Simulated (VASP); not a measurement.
# B8N7 (a cell with a defect) in VASP: a series of runs

The runs below take B8N7 (a cell with a defect) through single point, with PBE.

Program: VASP 6.6.1. These are calculated values, not measurements. Logs are shortened: lines on timing, memory, paths and dates and some standing lists are left out, and cuts for length are marked.

**1. The structure**

The cell holds a defect, 15 atoms: a = 4.937 Å, b = 4.937 Å, c = 5.109 Å, α = 104.99°, β = 104.99°, γ = 117.68°.

**2. Single point, PBE (N vacancy, atoms relaxed)**

INCAR

```
SYSTEM = B8N7
  PREC = Accurate
  ENCUT = 520
  EDIFF = 1E-6
  ISMEAR = 0
  SIGMA = 0.05
  LREAL = Auto
  LASPH = .True.
  NELM = 100
  ALGO = Fast
  ISIF = 2
  LWAVE = .False.
  LCHARG = .False.
  GGA = PE
  NELECT = 56.0
  NBANDS = 42
```

KPOINTS

```
Automatic mesh
0
Gamma
  6 6 6
  0 0 0
```

POSCAR

```
B8N7
1.0
   -1.2772900481      2.2123312592     -4.2245145362
   -1.2772900481      2.2123312592      4.2245145362
    5.1091601921      0.0000000001      0.0000000000
B N
8 7
Direct
    0.6319503734      0.7099510262      0.3419013996
    0.1617012596      0.1731398254      0.3348410851
    0.6685038207      0.6652747219      0.8298602371
    0.1645855152      0.1613564165      0.8298602371
    0.1185324161      0.5982428517      0.1358400892
    0.5375972375      0.0173076731      0.1358400892
    0.1279005053      0.5963233464      0.7242238517
    0.5877605211      0.0804250037      0.6681855248
    0.3513707694      0.9812685505      0.3326393198
    0.8526198295      0.4750424587      0.8318688301
    0.3568263714      0.9792490006      0.8318688301
    0.2697683481      0.3989601578      0.1670366231
    0.7680764653      0.8972682750      0.1670366231
    0.2719002187      0.3950704319      0.6669706506
    0.7768367548      0.8918565213      0.6686932761
```

Potentials or basis: VASP PAW PBE potentials, release 64 (B, N).

Launch:

```console
> cat potpaw_PBE.64/B/POTCAR potpaw_PBE.64/N/POTCAR > POTCAR
> mpirun -np 1 vasp_std > vasp.out
```

OUTCAR:

```text
SYSTEM = B8N7
   PREC = Accurate
   ENCUT = 520
   EDIFF = 1E-6
   ISMEAR = 0
   LREAL = Auto
   LASPH = .True.
   NELM = 100
   ISIF = 2
   GGA = PE
   NELECT = 56.0

 ion  position               nearest neighbor table
   1  0.632  0.710  0.342-  15 1.45  13 1.51  12 1.51
   2  0.162  0.173  0.335-  14 1.54  13 1.56  12 1.56   9 1.61
   3  0.669  0.665  0.830-  15 1.54  14 1.57  10 1.58  13 1.59
   4  0.165  0.161  0.830-  15 1.54  14 1.57  11 1.58  12 1.59
   5  0.119  0.598  0.136-  10 1.49  12 1.50   9 1.52   7 2.11   6 2.14
   6  0.538  0.017  0.136-  11 1.49  13 1.50   9 1.52   7 2.11   5 2.14
   7  0.128  0.596  0.724-  14 1.48  10 1.52  11 1.52   5 2.11   6 2.11
   8  0.588  0.080  0.668-  11 1.56  10 1.56   9 1.59  15 1.60
   9  0.351  0.981  0.333-   6 1.52   5 1.52   8 1.59   2 1.61
  10  0.853  0.475  0.832-   5 1.49   7 1.52   8 1.56   3 1.58
  11  0.357  0.979  0.832-   6 1.49   7 1.52   8 1.56   4 1.58
  12  0.270  0.399  0.167-   5 1.50   1 1.51   2 1.56   4 1.59
  13  0.768  0.897  0.167-   6 1.50   1 1.51   2 1.56   3 1.59
  14  0.272  0.395  0.667-   7 1.48   2 1.54   4 1.57   3 1.57
  15  0.777  0.892  0.669-   1 1.45   3 1.54   4 1.54   8 1.60

  LATTYP: Found a face centered orthorhombic cell.
 ALAT       =     5.1091601922
 B/A-ratio  =     1.6537021261
 C/A-ratio  =     1.7320508075

  Lattice vectors:

 A1 = (   3.8318701440,   2.2123312593,   4.2245145362)
 A2 = (   2.5545800959,   4.4246625185,   0.0000000000)
 A3 = (  -1.2772900481,   2.2123312592,   4.2245145362)

Analysis of symmetry for initial positions (statically):
=====================================================================
 Subroutine PRICEL returns:
 Original cell was already a primitive cell.

 Routine SETGRP: Setting up the symmetry group for a
 face centered orthorhombic supercell.

 Subroutine GETGRP returns: Found  2 space group operations
 (whereof  2 operations were pure point group operations)
 out of a pool of  8 trial point group operations.

The static configuration has the point symmetry C_1h.

Analysis of symmetry for dynamics (positions and initial velocities):
=====================================================================
 Subroutine PRICEL returns:
 Original cell was already a primitive cell.

 Routine SETGRP: Setting up the symmetry group for a
 face centered orthorhombic supercell.

 Subroutine GETGRP returns: Found  2 space group operations
[... 146 lines left out ...]
   IALGO  =     68    algorithm
   IMIX   =      4    mixing-type and parameters
     AMIX     =   0.40;   BMIX     =  1.00
     AMIX_MAG =   1.60;   BMIX_MAG =  1.00
  volume/ion in A,a.u.               =       6.37        42.96
  Fermi-wavevector in a.u.,A,eV,Ry     =   1.370257  2.589410 25.546355  1.877604
  Thomas-Fermi vector in A             =   2.496059
   LORBIT       =      0    0 simple, 1 ext, 2 COOP (PROOUT), +10 PAW based schemes
   GGA     = PE    functional components
   LHFCALC =     F    Hartree Fock is set to
   AEXX    =    0.0000 exact exchange contribution
   IVDW    =     0    specifies the selected vdW correction
   LEPSILON=     F    determine dielectric tensor
   LRPA    =     F    only Hartree local field effects (RPA)
 non-spin polarized calculation
 RMM-DIIS sequential band-by-band and
 Gauss-broadening in eV      SIGMA  =   0.05
  energy-cutoff  :      520.00
  volume of cell :       95.50
 maximum number of plane-waves:      2616
 NGX is ok and might be reduce to    40
   NGX = 19   NGY = 19   NGZ = 19

 number of electron      56.0000003 magnetization

 Free energy of the ion-electron system (eV)
  ---------------------------------------------------
  ext. energy  EPLUGINS =         0.00000000
  ---------------------------------------------------
  free energy    TOTEN  =      -147.81519184 eV

  energy without entropy =     -147.81511867  energy(sigma->0) =     -147.81515525

 E-fermi :   5.8931     XC(G=0): -11.8969

 val. band max:        5.8367032210   @ k =   0.0000   0.0000   0.0000
 cond. band min:       5.9495553587   @ k =   0.0000   0.0000   0.0000
 fundamental gap:      0.1128521376
 Fermi energy:         5.8931249350

 k-point     1 :       0.0000    0.0000    0.0000
  band No.  band energies     occupation
      1     -13.4030      2.00000
      2      -9.9765      2.00000
      3      -9.5981      2.00000
      4      -9.4177      2.00000
      5      -9.0062      2.00000
      6      -8.8133      2.00000
[... 1021 lines left out ...]
     39      16.7546      0.00000
     40      17.0011      0.00000

 [... further k-points ...]

 [bands above 40 left out]

------------------------ aborting loop because EDIFF is reached ----------------------------------------

  FORCE on cell =-STRESS in cart. coord.  units (eV):
  Direction    XX          YY          ZZ          XY          YZ          ZX
  --------------------------------------------------------------------------------------
  -------------------------------------------------------------------------------------
  Total      -25.2229958    -25.5936584    -29.3205600      0.3210033     -0.8035600     -1.3918050
  in kB     -423.1562601   -429.3747212   -491.8994793      5.3853452    -13.4810098    -23.3497634
  external PRESSURE =    -448.1434869 kB  Pullay stress =       0.0000000 kB

 VOLUME and BASIS-vectors are now :
 -----------------------------------------------------------------------------
  energy-cutoff  :      520.00
  volume of cell :       95.50
      direct lattice vectors                 reciprocal lattice vectors
    -1.277290048  2.212331259 -4.224514536    -0.000000000  0.226005937 -0.118356795
    -1.277290048  2.212331259  4.224514536    -0.000000000  0.226005937  0.118356795
     5.109160192  0.000000000  0.000000000     0.195726883  0.113002969  0.000000000

 POSITION                                       TOTAL-FORCE (eV/Angst)
 -----------------------------------------------------------------------------------
      0.03283      2.96873      0.32951         0.005561      0.003210     -0.019206
      1.28307      0.74078      0.04832        -0.003424     -0.001977     -0.011430
      2.53627      2.95076     -0.01364         0.007742      0.003649     -0.008998
      3.82357      0.72109     -0.01364         0.007031      0.004880     -0.008998
     -0.22150      1.58574      2.02654         0.020878     -0.016167      0.005577
     -0.01475      1.22763     -2.19797        -0.003562      0.026164      0.005577
      2.77513      1.60222      1.97886        -0.021606     -0.012474      0.005405
      2.56040      1.47825     -2.14325        -0.001916     -0.001106      0.009300
     -0.00266      2.94824      2.66101         0.013440      0.007760      0.018815
      2.55434      2.93723     -1.59508        -0.001525     -0.013098      0.015430
      2.54360      2.95584      2.62943        -0.012106      0.005228      0.015430
     -0.00074      1.47945      0.54577        -0.000442     -0.011551     -0.010283
     -1.27371      3.68429      0.54577        -0.010225      0.005393     -0.010283
      2.55574      1.47556      0.52033        -0.000889     -0.000513     -0.005234
      1.28506      3.69170      0.48590         0.001043      0.000602     -0.001103
 -----------------------------------------------------------------------------------
    total drift:                                0.003076      0.001776     -0.000518

  FREE ENERGIE OF THE ION-ELECTRON SYSTEM (eV)
  ---------------------------------------------------
  free  energy   TOTEN  =      -147.8151918357 eV

  energy  without entropy=     -147.8151186706  energy(sigma->0) =     -147.81515525
```

Wall time 4.9 min (1 thread of Intel Xeon 6975P-C (Granite Rapids), shared host); peak memory 0.34 GiB.

What came out:

```yaml
Free_energy: -147.8152 eV
Largest_force: 0.027 eV/Å
Band_gap_on_the_k_mesh: 0.11 eV, direct
```

Forces in eV/Å, atoms in the order of the input:
```
B    0.006  0.003 -0.019
B   -0.003 -0.002 -0.011
B    0.008  0.004 -0.009
B    0.007  0.005 -0.009
B    0.021 -0.016  0.006
B   -0.004  0.026  0.006
B   -0.022 -0.012  0.005
B   -0.002 -0.001  0.009
N    0.013  0.008  0.019
N   -0.002 -0.013  0.015
N   -0.012  0.005  0.015
N    0.000 -0.012 -0.010
N   -0.010  0.005 -0.010
N   -0.001 -0.001 -0.005
N    0.001  0.001 -0.001
```

Caveat: the cell carries a net charge on a neutralising background, which shifts energy and pressure; the cell is charged against a uniform background, so pressure and absolute levels hang on convention; the pressure on the cell as given is tens of GPa.

**3. Single point, PBE**

INCAR

```
PREC = Accurate
ENCUT = 520
EDIFF = 1E-6
ISMEAR = 0
SIGMA = 0.05
LREAL = Auto
LASPH = T
NELM = 100
ALGO = Fast
ISIF = 2
LWAVE = F
LCHARG = F
GGA = PE
NBANDS = 42
NELECT = 56.0
```

KPOINTS

```
regular mesh
0
Gamma
  6 6 6
```

POSCAR

```
B8N7
1.0
   -1.2772900481      2.2123312592     -4.2245145362
   -1.2772900481      2.2123312592      4.2245145362
    5.1091601921      0.0000000001      0.0000000000
B N
8 7
Direct
    0.6468258169      0.6915454269      0.3383712438
    0.1468258171      0.1915454257      0.3383712428
    0.6665446674      0.6633155688      0.8298602363
    0.1665446676      0.1633155689      0.8298602363
    0.0780648258      0.5577752619      0.1358400889
    0.5780648270      0.0577752631      0.1358400889
    0.1078305135      0.5883741751      0.6962046886
    0.6078305133      0.0883741744      0.6962046877
    0.1013707692      0.7312685514      0.3326393206
    0.8547231006      0.4771457289      0.8318688303
    0.3547231014      0.9771457297      0.8318688303
    0.2689224057      0.3981142157      0.1670366230
    0.7689224072      0.8981142173      0.1670366230
    0.2743684866      0.3934634763      0.6678319629
    0.7743684867      0.8934634766      0.6678319633
```

Potentials or basis: VASP PAW PBE potentials, release 64 (B, N).

Launch:

```console
> cat potpaw_PBE.64/B/POTCAR potpaw_PBE.64/N/POTCAR > POTCAR
> mpirun -np 1 vasp_std > vasp.out
```

OUTCAR:

```text
PREC = Accurate
   ENCUT = 520
   EDIFF = 1E-6
   ISMEAR = 0
   LREAL = Auto
   LASPH = T
   NELM = 100
   ISIF = 2
   GGA = PE
   NELECT = 56.0

 ion  position               nearest neighbor table
   1  0.647  0.692  0.338-  15 1.49  13 1.53  12 1.53
   2  0.147  0.192  0.338-  14 1.49  12 1.53  13 1.53
   3  0.667  0.663  0.830-  15 1.55  14 1.55  10 1.58  13 1.59
   4  0.167  0.163  0.830-  14 1.55  15 1.55  11 1.58  12 1.59
   5  0.078  0.558  0.136-   9 1.08  10 1.47  12 1.49
   6  0.578  0.058  0.136-  11 1.47  13 1.49
   7  0.108  0.588  0.696-  14 1.53  10 1.53  11 1.53
   8  0.608  0.088  0.696-  15 1.53  11 1.53  10 1.53
   9  0.101  0.731  0.333-   5 1.08
  10  0.855  0.477  0.832-   5 1.47   8 1.53   7 1.53   3 1.58
  11  0.355  0.977  0.832-   6 1.47   8 1.53   7 1.53   4 1.58
  12  0.269  0.398  0.167-   5 1.49   2 1.53   1 1.53   4 1.59
  13  0.769  0.898  0.167-   6 1.49   2 1.53   1 1.53   3 1.59
  14  0.274  0.393  0.668-   2 1.49   7 1.53   4 1.55   3 1.55
  15  0.774  0.893  0.668-   1 1.49   8 1.53   3 1.55   4 1.55

  LATTYP: Found a face centered orthorhombic cell.
 ALAT       =     5.1091601922
 B/A-ratio  =     1.6537021261
 C/A-ratio  =     1.7320508075

  Lattice vectors:

 A1 = (   3.8318701440,   2.2123312593,   4.2245145362)
 A2 = (   2.5545800959,   4.4246625185,   0.0000000000)
 A3 = (  -1.2772900481,   2.2123312592,   4.2245145362)

Analysis of symmetry for initial positions (statically):
=====================================================================
 Subroutine PRICEL returns:
 Original cell was already a primitive cell.

 Routine SETGRP: Setting up the symmetry group for a
 face centered orthorhombic supercell.

 Subroutine GETGRP returns: Found  2 space group operations
 (whereof  1 operations were pure point group operations)
 out of a pool of  8 trial point group operations.

[... 177 lines left out ...]
  volume of cell :       95.50
 maximum number of plane-waves:      2616
 NGX is ok and might be reduce to    40
   NGX = 19   NGY = 19   NGZ = 19

 number of electron      56.0000002 magnetization

 Free energy of the ion-electron system (eV)
  ---------------------------------------------------
  ext. energy  EPLUGINS =         0.00000000
  ---------------------------------------------------
  free energy    TOTEN  =      -137.58179071 eV

  energy without entropy =     -137.58149434  energy(sigma->0) =     -137.58164253

 E-fermi :   7.0600     XC(G=0): -12.0328

 val. band max:        7.0485104224   @ k =   0.0000   0.0000   0.0000
 cond. band min:       7.0799350724   @ k =   0.5000   0.5000   0.0000
 fundamental gap:      0.0314246499
 Fermi energy:         7.0600006423

 k-point     1 :       0.0000    0.0000    0.0000
  band No.  band energies     occupation
      1     -13.3476      2.00000
      2     -10.1642      2.00000
      3      -9.7134      2.00000
      4      -9.3682      2.00000
      5      -9.2659      2.00000
      6      -8.9295      2.00000
[... 1021 lines left out ...]
     39      16.5480      0.00000
     40      16.7461      0.00000

 [... further k-points ...]

 [bands above 40 left out]

------------------------ aborting loop because EDIFF is reached ----------------------------------------

  FORCE on cell =-STRESS in cart. coord.  units (eV):
  Direction    XX          YY          ZZ          XY          YZ          ZX
  --------------------------------------------------------------------------------------
  -------------------------------------------------------------------------------------
  Total       -7.0184344    -25.9326700     -9.0343884     16.3802085      7.5088465     13.0057029
  in kB     -117.7455079   -435.0621844   -151.5663738    274.8043029    125.9729591    218.1915516
  external PRESSURE =    -234.7913554 kB  Pullay stress =       0.0000000 kB

 VOLUME and BASIS-vectors are now :
 -----------------------------------------------------------------------------
  energy-cutoff  :      520.00
  volume of cell :       95.50
      direct lattice vectors                 reciprocal lattice vectors
    -1.277290048  2.212331259 -4.224514536    -0.000000000  0.226005937 -0.118356795
    -1.277290048  2.212331259  4.224514536    -0.000000000  0.226005937  0.118356795
     5.109160192  0.000000000  0.000000000     0.195726883  0.113002969  0.000000000

 POSITION                                       TOTAL-FORCE (eV/Angst)
 -----------------------------------------------------------------------------------
      0.01930      2.96092      0.18892        -0.386267      0.760893      0.219325
      1.29659      0.74859      0.18892         0.465819     -0.714963      0.219325
      2.54127      2.94209     -0.01364        -0.380817     -0.219865     -0.220170
      3.81856      0.72976     -0.01364         0.071551      0.041310     -0.196927
     -0.11812      1.40669      2.02654       -19.884943    -11.480577    -18.331651
     -0.11812      1.40669     -2.19797        -1.285042     -0.741919     -1.159685
      2.66777      1.54024      2.03006        -0.450559      0.566020     -0.375453
      2.66777      1.54024     -2.19445         0.264908     -0.673205     -0.375453
      0.63599      1.84207      2.66101        23.567273     13.606572     19.381308
      2.54897      2.94654     -1.59508        -4.048978     -2.337679      0.790603
      2.54897      2.94654      2.62943         2.912455      1.681507      0.932077
      0.00142      1.47571      0.54577        -0.860344     -0.496720     -4.597922
     -1.27587      3.68804      0.54577        -0.009198     -0.005310      3.190597
      2.55905      1.47747      0.50312        -0.009856      0.044946      0.262013
      1.28176      3.68980      0.50312         0.033996     -0.031009      0.262013
 -----------------------------------------------------------------------------------
    total drift:                                0.001533      0.000883     -0.000345

  FREE ENERGIE OF THE ION-ELECTRON SYSTEM (eV)
  ---------------------------------------------------
  free  energy   TOTEN  =      -137.5817907128 eV

  energy  without entropy=     -137.5814943427  energy(sigma->0) =     -137.58164253
```

Run time: 4 min. Hardware: 1 thread of Intel Xeon 6975P-C (Granite Rapids), shared host; peak memory 0.34 GiB.

Results:

| Property | Result |
| --- | --- |
| Free energy | -137.5818 eV |
| Largest force | 33.409 eV/Å |
| Band gap on the k mesh | 0.03 eV, indirect (least direct gap 0.07 eV) |

Forces on the atoms (eV/Å):
```
B    -0.386   0.761   0.219
B     0.466  -0.715   0.219
B    -0.381  -0.220  -0.220
B     0.072   0.041  -0.197
B   -19.885 -11.481 -18.332
B    -1.285  -0.742  -1.160
B    -0.451   0.566  -0.375
B     0.265  -0.673  -0.375
N    23.567  13.607  19.381
N    -4.049  -2.338   0.791
N     2.912   1.682   0.932
N    -0.860  -0.497  -4.598
N    -0.009  -0.005   3.191
N    -0.010   0.045   0.262
N     0.034  -0.031   0.262
```

Levels at points of the mesh, in eV from the valence-band top:
| k point | band 24 | band 25 | band 26 | band 27 | band 28 | band 29 | band 30 | band 31 | band 32 | band 33 |
| --- | --- | --- | --- | --- | --- | --- | --- | --- | --- | --- |
| (0.00, 0.00, 0.00) | -3.34 | -2.49 | -1.65 | -1.51 | 0.00 | 0.07 | 3.01 | 4.68 | 4.69 | 4.82 |
| (0.50, 0.00, 0.00) | -3.59 | -3.23 | -3.11 | -1.83 | -0.85 | 1.43 | 1.52 | 3.68 | 4.27 | 4.68 |
| (0.00, 0.50, 0.00) | -3.58 | -3.33 | -2.94 | -2.40 | -0.25 | 1.18 | 1.50 | 3.55 | 4.15 | 4.68 |
| (0.50, 0.50, 0.00) | -3.57 | -2.40 | -1.86 | -1.86 | -0.17 | 0.03 | 0.76 | 3.72 | 5.03 | 5.21 |
| (0.00, 0.00, 0.50) | -3.53 | -2.49 | -2.07 | -1.88 | -0.22 | 0.11 | 0.85 | 3.68 | 5.25 | 5.56 |
| (0.50, 0.50, 0.50) | -3.75 | -3.25 | -2.93 | -2.62 | -1.10 | 0.08 | 0.83 | 2.78 | 4.56 | 4.78 |

Caveat: the cell carries a net charge on a neutralising background, which shifts energy and pressure; the cell is charged against a uniform background, so pressure and absolute levels hang on convention.
